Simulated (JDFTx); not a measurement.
# CSO (R3m) in JDFTx: reference runs

How does CSO come out in PBE? The cell is run as given and disturbed.

Program: JDFTx 1.7.0 (patched build). These are calculated values, not measurements. Logs are shortened: lines on timing, memory, paths and dates and some standing lists are left out, and cuts for length are marked. The log counts tension as positive stress, the text compression.

## Step 1: The crystal as given

Symmetry: R3m, No. 160, trigonal system. The conventional cell has a = 6.588 Å, b = 6.588 Å, c = 6.071 Å, α = 90.00°, β = 90.00°, γ = 120.00°. S (site symmetry 3m) has 1 C at 1.56 Å as nearest neighbours. Around O (site symmetry 3m) lie 1 C at 1.18 Å. C (site symmetry 3m) is surrounded by 1 O at 1.18 Å.

The cell comes from a database or a generator and needn't be the stable form of this composition.

## Step 2: Single point, PBE

Contents of CSO.in:

```
lattice \
    6.2247371159    -6.2247371159     0.0000000000 \
    3.5938536494     3.5938536494    -7.1877072991 \
    3.8238978106     3.8238978106     3.8238978106
coords-type Lattice
ion S      0.5410040000     0.5410040000     0.5410040000 1
ion O      0.9914930000     0.9914930000     0.9914930000 1
ion C      0.7977030000     0.7977030000     0.7977030000 1

ion-species pseudo/S.upf
ion-species pseudo/O.upf
ion-species pseudo/C.upf
elec-cutoff 42
elec-ex-corr gga-PBE
kpoint-folding 7 7 7
elec-smearing Fermi 0.0018374661
elec-n-bands 14
electronic-SCF nIterations 100 energyDiffThreshold 1e-08
electronic-minimize nIterations 30 energyDiffThreshold 1e-7
converge-empty-states yes
forces-output-coords Cartesian

dump-name run.$VAR
dump End Ecomponents EigStats BandEigs Kpoints Forces Stress
```

Potentials or basis: PseudoDojo-SR-PBE-0.5-standard.

The run is started by

```sh
jdftx -c 1 -i CSO.in -o CSO.out
```

The log of the run:

```text
*************** JDFTx 1.7.0 (patched build) ***************

Input parsed successfully to the following command list (including defaults):
[... the input with its defaults ...]

---------- Setting up symmetries ----------

Found 12 point-group symmetries of the bravais lattice
Found 6 space-group symmetries with basis
Applied RMS atom displacement 0 bohrs to make symmetries exact.

---------- Initializing the Grid ----------
R =
[      6.22474     -6.22474            0  ]
[      3.59385      3.59385     -7.18771  ]
[       3.8239       3.8239       3.8239  ]
unit cell volume = 513.262
G =
[   0.504695   0.291386   0.547712  ]
[  -0.504695   0.291386   0.547712  ]
[ -7.84688e-18  -0.582771   0.547712  ]
Minimum fftbox size, Smin = [  48  48  48  ]
Chosen fftbox size, S = [  48  48  48  ]

---------- Exchange Correlation functional ----------
Initalized PBE GGA exchange.
Initalized PBE GGA correlation.

---------- Setting up pseudopotentials ----------
Width of ionic core gaussian charges (only for fluid interactions / plotting) set to 0

Reading pseudopotential file 'pseudo/S.upf':
  'S' pseudopotential, 'PBE' functional
  Generated using ONCVPSP code by D. R. Hamann
  6 valence electrons, 2 orbitals, 6 projectors, 1001 radial grid points, with lMax = 2
    3S    l: 0   occupation:  2.0   eigenvalue: -0.634163
    3P    l: 1   occupation:  4.0   eigenvalue: -0.257567
  Core radius for overlap checks: 1.43 bohrs.

Reading pseudopotential file 'pseudo/O.upf':
  'O' pseudopotential, 'PBE' functional
  Generated using ONCVPSP code by D. R. Hamann
  6 valence electrons, 2 orbitals, 5 projectors, 936 radial grid points, with lMax = 2
    2S    l: 0   occupation:  2.0   eigenvalue: -0.880572
    2P    l: 1   occupation:  4.0   eigenvalue: -0.331869
  Core radius for overlap checks: 1.39 bohrs.

Reading pseudopotential file 'pseudo/C.upf':
  'C' pseudopotential, 'PBE' functional
  Generated using ONCVPSP code by D. R. Hamann
  4 valence electrons, 2 orbitals, 4 projectors, 1001 radial grid points, with lMax = 1
    2S    l: 0   occupation:  2.0   eigenvalue: -0.505335
    2P    l: 1   occupation:  2.0   eigenvalue: -0.194238
  Core radius for overlap checks: 1.21 bohrs.

Initialized 3 species with 3 total atoms.

Folded 1 k-points by 7x7x7 to 343 k-points.

---------- Setting up k-points, bands, fillings ----------
Adding inversion symmetry to k-mesh for non-inversion-symmetric unit cell.
Reduced to 44 k-points under symmetry.
Computing the number of bands and number of electrons
Calculating initial fillings.
nElectrons:  16.000000   nBands: 14   nStates: 44

----- Setting up reduced wavefunction bases (one per k-point) -----
average nbasis = 6672.615 , ideal nbasis = 6672.781

---------- Setting up ewald sum ----------
Optimum gaussian width for ewald sums = 2.656777 bohr.
Real space sum over 1331 unit cells with max indices [  5  5  5  ]
Reciprocal space sum over 2197 terms with max indices [  6  6  6  ]

---------- Allocating electronic variables ----------
Initializing wave functions:  linear combination of atomic orbitals
Note: number of bands (14) exceeds available atomic orbitals (12)
S pseudo-atom occupations:   s ( 2 )  p ( 4 )
O pseudo-atom occupations:   s ( 2 )  p ( 4 )
C pseudo-atom occupations:   s ( 2 )  p ( 2 )
	FillingsUpdate:  mu: -0.031864705  nElectrons: 16.000000
LCAOMinimize: Iter:   0  F: -31.6358811266829889  |grad|_K:  6.478e-03  alpha:  1.000e+00
	FillingsUpdate:  mu: -0.040299464  nElectrons: 16.000000
LCAOMinimize: Iter:   1  F: -31.6842516222888797  |grad|_K:  3.282e-03  alpha:  1.674e-01  linmin: -5.307e-01  cgtest:  9.053e-01
LCAOMinimize: Encountered beta<0, resetting CG.
[... 11 lines of inner loops ...]
LCAOMinimize: Iter:   7  F: -31.6996164245074787  |grad|_K:  5.240e-06  alpha:  5.076e-01  linmin:  4.702e-06  cgtest:  2.134e-03
	FillingsUpdate:  mu: -0.048497105  nElectrons: 16.000000
LCAOMinimize: Iter:   8  F: -31.6996164675076031  |grad|_K:  9.556e-07  alpha:  3.631e-01  linmin: -5.538e-06  cgtest: -3.490e-03
LCAOMinimize: Converged (|Delta F|<1.000000e-06 for 2 iters).

-------- Electronic minimization -----------
Will mix electronic density at each iteration.
	FillingsUpdate:  mu: -0.048497105  nElectrons: 16.000000
	FillingsUpdate:  mu: -0.063752966  nElectrons: 16.000000
SCF: Cycle:  0   F: -31.869305517040313   dF: -1.697e-01   |Residual|: 2.930e-01   |deigs|: 1.379e-01
	FillingsUpdate:  mu: -0.038304316  nElectrons: 16.000000
SCF: Cycle:  1   F: -31.973044667618357   dF: -1.037e-01   |Residual|: 1.309e-01   |deigs|: 4.403e-02
	FillingsUpdate:  mu: -0.017211640  nElectrons: 16.000000
SCF: Cycle:  2   F: -31.984874117124530   dF: -1.183e-02   |Residual|: 3.705e-02   |deigs|: 1.670e-02
	FillingsUpdate:  mu: -0.009769739  nElectrons: 16.000000
SCF: Cycle:  3   F: -31.985929191539032   dF: -1.055e-03   |Residual|: 1.236e-02   |deigs|: 7.187e-03
	FillingsUpdate:  mu: -0.009555506  nElectrons: 16.000000
SCF: Cycle:  4   F: -31.985977680588661   dF: -4.849e-05   |Residual|: 4.187e-03   |deigs|: 8.326e-04
	FillingsUpdate:  mu: -0.008940743  nElectrons: 16.000000
SCF: Cycle:  5   F: -31.985994962849322   dF: -1.728e-05   |Residual|: 1.437e-03   |deigs|: 7.642e-04
	FillingsUpdate:  mu: -0.008446798  nElectrons: 16.000000
SCF: Cycle:  6   F: -31.985998997872166   dF: -4.035e-06   |Residual|: 7.730e-04   |deigs|: 4.590e-04
	FillingsUpdate:  mu: -0.008485978  nElectrons: 16.000000
SCF: Cycle:  7   F: -31.985999983585430   dF: -9.857e-07   |Residual|: 1.127e-04   |deigs|: 8.703e-05
	FillingsUpdate:  mu: -0.008472133  nElectrons: 16.000000
SCF: Cycle:  8   F: -31.986000280801971   dF: -2.972e-07   |Residual|: 8.375e-05   |deigs|: 3.510e-05
	FillingsUpdate:  mu: -0.008476900  nElectrons: 16.000000
SCF: Cycle:  9   F: -31.986000422813557   dF: -1.420e-07   |Residual|: 7.510e-05   |deigs|: 5.423e-05
	FillingsUpdate:  mu: -0.008481050  nElectrons: 16.000000
SCF: Cycle: 10   F: -31.986000482166890   dF: -5.935e-08   |Residual|: 3.248e-05   |deigs|: 2.525e-05
	FillingsUpdate:  mu: -0.008484184  nElectrons: 16.000000
SCF: Cycle: 11   F: -31.986000510950010   dF: -2.878e-08   |Residual|: 1.076e-05   |deigs|: 2.142e-05
	FillingsUpdate:  mu: -0.008484176  nElectrons: 16.000000
SCF: Cycle: 12   F: -31.986000522211469   dF: -1.126e-08   |Residual|: 9.513e-06   |deigs|: 1.293e-05
	FillingsUpdate:  mu: -0.008484227  nElectrons: 16.000000
SCF: Cycle: 13   F: -31.986000528873323   dF: -6.662e-09   |Residual|: 1.397e-05   |deigs|: 2.178e-05
	FillingsUpdate:  mu: -0.008484015  nElectrons: 16.000000
SCF: Cycle: 14   F: -31.986000530722208   dF: -1.849e-09   |Residual|: 2.660e-05   |deigs|: 9.820e-06
SCF: Converged (|Delta E|<1.000000e-08 for 2 iters).

Setting wave functions to eigenvectors of Hamiltonian
Converging empty states (this may take a while): |deigs|: 6.025e-05
WARNING: the partial cores' own exchange and correlation, taken off the total, pulls at atoms by up to 1.3e-04 Eh/a0
   and adds 0.001 GPa to the pressure: cores overlap, or the grid is coarse for them. See exc-core.

# Stress tensor in Cartesian coordinates [Eh/a0^3]:
[ -9.25967e-06            0            0  ]
[            0 -9.25967e-06            0  ]
[            0            0  3.67962e-05  ]

# Ionic positions in lattice coordinates:
ion S   0.541004000000000   0.541004000000000   0.541004000000000 1
ion O   0.991493000000000   0.991493000000000   0.991493000000000 1
ion C   0.797703000000000   0.797703000000000   0.797703000000000 1

# Forces in Cartesian coordinates:
force S  -0.000000000000000  -0.000000000000000  -0.004988852147229 1
force O  -0.000000000000000   0.000000000000000  -0.016191120052193 1
force C   0.000000000000000  -0.000000000000000   0.021351206085362 1

# Energy components:
   Eewald =      -15.9862173167853374
       EH =       13.0859380467631521
     Eloc =      -38.8579657509108216
      Enl =       -1.2230239302217585
      Exc =       -9.3107300904686596
 Exc_core =        1.5577682747678978
       KE =       18.7482302361333169
-------------------------------------
     Etot =      -31.9860005307222082
       TS =        0.0000000000000013
-------------------------------------
        F =      -31.9860005307222082

IonicMinimize: Iter:   0  F: -31.986000530722208  |grad|_K:  9.085e-03
IonicMinimize: None of the convergence criteria satisfied after 0 iterations.

#--- Lowdin population analysis ---
# oxidation-state S +0.149
# oxidation-state O -0.216
# oxidation-state C +0.281

Dumping 'run.eigStats' ...
	eMin: -0.839495 at state 0 ( [ +0.000000 +0.000000 +0.000000 ] spin 0 )
	HOMO: -0.064306 at state 3 ( [ +0.000000 +0.000000 +0.428571 ] spin 0 )
	mu  : -0.008485
	LUMO: +0.116381 at state 9 ( [ +0.000000 +0.142857 -0.142857 ] spin 0 )
	eMax: +0.377283 at state 42 ( [ +0.428571 +0.428571 +0.428571 ] spin 0 )
	HOMO-LUMO gap: +0.180687
	Optical gap  : +0.185469 at state 9 ( [ +0.000000 +0.142857 -0.142857 ] spin 0 )
Done!
[note: mu as printed may lie anywhere between the filled and the empty levels]
```

Run time: 3.1 min. Hardware: 1 thread of Arm Neoverse V2, shared host; peak memory 0.28 GiB.

Results:

| Item | Value |
| --- | --- |
| Free energy | -870.3834 eV |
| Pressure | -0.2 GPa |
| Band gap on the k mesh | 4.92 eV, indirect (least direct gap 5.05 eV) |

Levels at points of the mesh, in eV from the valence-band top:
| k point | band 4 | band 5 | band 6 | band 7 | band 8 | band 9 | band 10 |
| --- | --- | --- | --- | --- | --- | --- | --- |
| (0.00, 0.00, 0.00) | -4.10 | -4.10 | -4.08 | -0.13 | -0.13 | 4.96 | 4.96 |

Caveat: the cores' own exchange energy is taken off the total, which shifts forces and pressure where cores overlap; an odd mesh through Γ misses points on the zone boundary, where band edges often lie.

## Step 3: Single point, PBE (atoms moved at random, drawn with an rms of 0.05 Å)

CSO.in, as its differences from that of step 2:

```diff
@@ -5,5 +5,5 @@
 coords-type Lattice
-ion S      0.5410040000     0.5410040000     0.5410040000 1
-ion O      0.9914930000     0.9914930000     0.9914930000 1
-ion C      0.7977030000     0.7977030000     0.7977030000 1
+ion S      0.5372140000     0.5418320000     0.5387450000 1
+ion O      0.9883020000     0.9980340000     0.9978100000 1
+ion C      0.8036930000     0.8074520000     0.7961930000 1
```

Potentials or basis: PseudoDojo-SR-PBE-0.5-standard.

The run is started by

```sh
jdftx -c 1 -i CSO.in -o CSO.out
```

Run time: 12 min. Hardware: 1 thread of Arm Neoverse V2, shared host; peak memory 0.97 GiB.

It converged, with:

* Free energy: -870.3563 eV
* Pressure: -1.6 GPa
* Band gap on the k mesh: 4.68 eV, indirect (least direct gap 4.81 eV)

Stress tensor (GPa, compression positive):
```
 0.28 -0.01  0.01
-0.01  0.25 -0.05
 0.01 -0.05 -5.30
```

Levels at points of the mesh, in eV from the valence-band top:
| k point | band 4 | band 5 | band 6 | band 7 | band 8 | band 9 | band 10 | band 11 |
| --- | --- | --- | --- | --- | --- | --- | --- | --- |
| (0.00, 0.00, 0.00) | -4.34 | -4.33 | -4.19 | -0.14 | -0.12 | 4.70 | 4.76 | 5.54 |

Caveat: the cores' own exchange energy is taken off the total, which shifts forces and pressure where cores overlap; an odd mesh through Γ misses points on the zone boundary, where band edges often lie.
